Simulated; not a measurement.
Wanted: the native input for a run.

- Task: band structure
- Functional: PBE
- Potentials or basis: built-in PAW
- Cutoff: 420 eV (not typed: the program's choice for these potentials)
- k mesh: 10 × 10 × 6
- Occupations: fermi-dirac, width 0.05 eV
- Spin: no spin polarisation
- Path: [["G", "M", "K", "G", "A", "L", "H", "A"], ["L", "M"], ["K", "H"]]
- Points for each segment of the path: 14

Ti2O:

```
Ti O
1.0
     2.91940    0.00000    0.00000
    -1.45970    2.52827    0.00000
     0.00000    0.00000    4.71300
Ti O
2 1
Direct
  0.33333 0.66667 0.72126
  0.66667 0.33333 0.27874
  0.00000 0.00000 0.00000
```

These files were run (other wordings do the same):

input.yaml

```yaml
crystal:
  lattice:
    - [2.9194, 0.0, 0.0]
    - [-1.4597, 2.5282745638, 0.0]
    - [0.0, 0.0, 4.713]
  atoms:
    - { symbol: Ti, position: [0.3333333333, 0.6666666667, 0.72126] }
    - { symbol: Ti, position: [0.6666666667, 0.3333333333, 0.27874] }
    - { symbol: O, position: [0.0, 0.0, 0.0] }
hamiltonian:
  xc: pbe
  pseudopotentials: { kind: paw }
kpoints:
  mp_grid: { grid: [10, 10, 6] }
  band_path:
    path:
      - [[0.0, 0.0, 0.0], [0.5, 0.0, 0.0], [0.3333333333, 0.3333333333, 0.0], [0.0, 0.0, 0.0], [0.0, 0.0, 0.5], [0.5, 0.0, 0.5], [0.3333333333, 0.3333333333, 0.5], [0.0, 0.0, 0.5]]
      - [[0.5, 0.0, 0.5], [0.5, 0.0, 0.0]]
      - [[0.3333333333, 0.3333333333, 0.0], [0.3333333333, 0.3333333333, 0.5]]
    npoints: 14
scf:
  occupations: { method: fermi_dirac, width: 0.05 }
  n_extra_bands: 7
output:
  forces: true
  stress: true
  eigenvalues: true
  fatbands: false
  write_density: true
  write_potential: true
  elf: true
  volumetric_format: npy
```

Potentials or basis: built-in PAW.

The run is started by

```bash
$ dft run input.yaml --threads 2 --pin off --max-ram 5632MiB --backend cpu --events-out ev --progress --plain --runs-dir out
```

It gave:

- Pressure: 11.9 GPa
- Largest force: 1.108 eV/Å
- Band gap on the k mesh: none (metal or under the smearing width)

Caveat: the pressure holds a Pulay correction of +0.4 GPa for the finite cutoff; semilocal functionals often make such compounds metallic where correlation or magnetic order opens a gap, which also shifts bond lengths; forces of over 1 eV/Å show positions far from the minimum, so gaps and moduli don't describe the material at rest.

It took 0.95 s on 2 threads of AMD EPYC 9R45 96-Core Processor (Zen 5), with other jobs on the host, peak memory 0.41 GiB.
